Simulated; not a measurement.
# A run on Zn3CdS4 that went wrong

Someone meant to compute Zn3CdS4 with PBE, plane waves and PAW and wrote this input.

```yaml
crystal:
  lattice:
    - [2.9163008077, 0.0, 0.0]
    - [0.0, 2.9163008077, 0.0]
    - [0.0, 0.0, 2.9163008077]
  atoms:
    - { symbol: Zn, position: [0.0, 0.5, 0.5] }
    - { symbol: Zn, position: [0.5, 0.0, 0.5] }
    - { symbol: Zn, position: [0.5, 0.5, 0.0] }
    - { symbol: Cd, position: [0.0, 0.0, 0.0] }
    - { symbol: S, position: [0.26268019, 0.26268019, 0.26268019] }
    - { symbol: S, position: [0.73731981, 0.73731981, 0.26268019] }
    - { symbol: S, position: [0.26268019, 0.73731981, 0.73731981] }
    - { symbol: S, position: [0.73731981, 0.26268019, 0.73731981] }
basis:
  ecutwfc: 420
kpoints:
  mp_grid: { grid: [6, 6, 6] }
hamiltonian:
  xc: pbe
scf:
  occupations: { method: gaussian, width: 0.1 }
  max_iter: 76
output:
  forces: true
  stress: true
  eigenvalues: true
```

Command:

```bash
dft run input.yaml --threads 2 --pin off --max-ram 4096MiB --backend cpu --events-out ev --progress --plain --runs-dir out
```

Output, shortened (HF is the Harris–Foulkes energy, dr2 the density residual in eV):

```text
Pseudopotential: Zn, paw, valence charge 12, recommended cutoff 420 eV (normal)
Pseudopotential: Cd, paw, valence charge 20, recommended cutoff 420 eV (normal)
Pseudopotential: S, paw, valence charge 6, recommended cutoff 420 eV (normal)
Crystal: 8 atoms, lattice volume = 24.803 Å³
Basis set: ecut = 420 eV, 461 PW (Γ), exchange–correlation on 40×40×40 points (8 copies of the dense FFT grid, shifted against one another)
Bands: 48, of which v1, the nominal top of the filled ones, is band 40 counted from 1 (39 counted from 0)
Symmetry: 24 space group operations
Space group: P-43m (ITA 215), of the structure as read, at distance tolerance 2.9e-5 Å
k-points: 20 of 216 (time reversal used)
Initial density: superposition of atomic densities, corrected by the library's trained network
SCF iter   1: HF=-21252.468818 eV  Δρ=1.20e0  dr2=1.47e2
SCF iter   2: HF=-21207.773649 eV  Δρ=5.09e-1  dr2=2.33e1
SCF iter   3: HF=-21202.547914 eV  Δρ=2.00e-1  dr2=4.36e0
SCF iter   4: HF=-21200.815710 eV  Δρ=5.52e-2  dr2=3.15e-1
   ...
automatic band count: iteration 6 solves 47 bands in place of 48: the levels show a gap, and the empty bands left out lie too high to hold charge; the band table lists the bands solved (type scf.n_extra_bands for more)
SCF iter   8: HF=-21200.859057 eV  Δρ=1.17e-4  dr2=1.20e-6
SCF iter   9: HF=-21200.859057 eV  Δρ=2.62e-5  dr2=1.03e-7
SCF iter  10: F=-21200.859057 eV  HF=-21200.859057 eV  Δρ=5.04e-6  dr2=4.25e-9
SCF 1 converged in 10 iterations: F = -21200.859057 eV  dr2 = 4.25e-9
SCF converged after 10 iterations
Free energy (F): -21200.859057 eV
E sigma→0 (E₀):  -21200.855926 eV
Entropy (-TS):   -0.006262 eV (-0.783 meV/atom)
Fermi energy:    72.023729 eV
--- Forces (eV/Å), atoms counted from 1 ---
  atom   1  Zn     0.00000000     0.00000000    -0.00000000
  atom   2  Zn    -0.00000000    -0.00000000     0.00000000
  atom   3  Zn    -0.00000000     0.00000000    -0.00000000
  atom   4  Cd     0.00000000     0.00000000     0.00000000
  atom   5  S     14.53336692    14.53336692    14.53336692
  atom   6  S    -14.53336692   -14.53336692    14.53336692
  atom   7  S     14.53336692   -14.53336692   -14.53336692
  atom   8  S    -14.53336692    14.53336692   -14.53336692
--- Stress (GPa, compression-positive) ---
     6842.414155      -0.000000       0.000000
        0.000000    6842.414155      -0.000000
        0.000000      -0.000000    6842.414155
  P = ⅓ Tr σ = 6842.4142 GPa (68424.142 kbar)
```

Task: What is the cause?
A. Lattice vectors converted from bohr twice
B. A Hubbard U on a shell that the atom lacks
C. Starting moments without spin polarisation
D. No spin polarisation on a magnet
E. An SCF threshold too tight for the iterations allowed

Result: A. Every length is 0.529 of its true value, so the cell is crushed to 15 % of its volume. The cure is the vectors in angstrom.

Fix (which also takes the smearing and iteration limit of the reference run):

```diff
 crystal:
   lattice:
-    - [2.9163008077, 0.0, 0.0]
-    - [0.0, 2.9163008077, 0.0]
-    - [0.0, 0.0, 2.9163008077]
+    - [5.51101202, 0.0, 0.0]
+    - [0.0, 5.51101202, 0.0]
+    - [0.0, 0.0, 5.51101202]
 scf:
-  occupations: { method: gaussian, width: 0.1 }
-  max_iter: 76
+  occupations: { method: gaussian, width: 0.02 }
```

With the mended input the run converges and gives a largest force of 0.035 eV/Å, a gap on the mesh of 1.78 eV. The faulty run's energy lay 78.13 eV per atom higher.

The mended run took 20 s on 2 threads of Arm Neoverse N1, with other jobs on the host, peak memory 0.46 GiB.